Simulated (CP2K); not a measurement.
## YSb under changes of volume

One of the cells (29.647 Å³/atom); the others are scaled copies at fixed shape and fractional positions:

```
Sb Y
1.0
     4.37699    0.00000    0.00000
     2.18850    3.79059    0.00000
     2.18850    1.26353    3.57380
Sb Y
1 1
Direct
  0.00000 0.00000 0.00000
  0.50000 0.50000 0.50000
```

- Program: CP2K 2026.2
- Functional: PBE
- Potentials or basis: POTENTIAL_UZH Sb GTH-PBE-q5, Y GTH-PBE-q11; TZVP-MOLOPT-PBE-GTH basis
- Density cutoff: 6123 eV
- k mesh: 8 × 8 × 8
- Occupations: fermi-dirac, width 0.05 eV
- Spin: no spin polarisation

```tsv
volume (Å³/atom)	energy over the lowest point (meV/atom)	pressure (GPa)
27.868	32.19	5.2
28.461	?	?
29.054	5.62	2.1
29.647	0.45	0.7
30.240	0.00	-0.5
30.833	3.83	-1.6
31.426	11.54	-2.6
```

Q: What does the run at 28.461 Å³/atom give?

A: Energy over the lowest point 16.02 meV/atom; pressure 3.6 GPa.

Worked out: A Birch-Murnaghan fit of order 3 (a polynomial in V^(-2/3)) to the other rows has its minimum at 30.00 Å³/atom with B0 = V·E''(V) = 61 GPa and B' = 4.0. It gives 16.02 meV/atom at 28.461 Å³/atom, against the run's 16.02, and -dE/dV = 3.6 GPa, against 3.6.

Energies are extrapolated to zero smearing.

Caveats: the basis of atomic orbitals isn't converged, which shifts pressures, moduli and gaps.

Run times: 7 timed runs behind this (PBE single point; inputs of 2 atoms) took 52 to 75 s of wall time each (median 68 s), on one thread of Arm Neoverse V1. Launch command: `OMP_NUM_THREADS=1 cp2k.psmp -i ysb_eos.inp -o ysb_eos.out`. The hosts were shared, so the times are rough.
